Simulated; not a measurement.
# LDA, PBE, PBEsol and r²SCAN on Rh

```
CELL_PARAMETERS angstrom
0.00000 1.90299 1.90299
1.90299 0.00000 1.90299
1.90299 1.90299 0.00000
ATOMIC_POSITIONS crystal
Rh 0.00000 0.00000 0.00000
```

The cell is the one relaxed in the Materials Project (mp-74), not relaxed further here; entries there can be hypothetical.

Spin polarisation is left out, and whether a magnetic state lies lower isn't shown here.

One fixed cell is solved with several functionals by full-potential LAPW, scalar-relativistically. A positive pressure means that the functional wants a larger cell.

Numerical set-up: a Γ-centred 18×18×18 k mesh, Fermi–Dirac smearing of 0.05 eV, basis error target 0.5 meV/atom, no spin polarisation.

```csv
setting,P (GPa),"lowest level at Γ above −25 eV, from the valence-band top or, without a gap, the Fermi level (eV)"
LDA,-11.80,-8.04
PBEsol,-5.74,-8.04
r²SCAN,-1.21,-8.13
PBE,5.10,-7.94
```

Run times: 4 timed runs behind this needed 9.7 to 20 s of wall time each, on one thread of Arm Neoverse V2 (where recorded). Some hosts were shared, so the times are rough. The program was a development build.
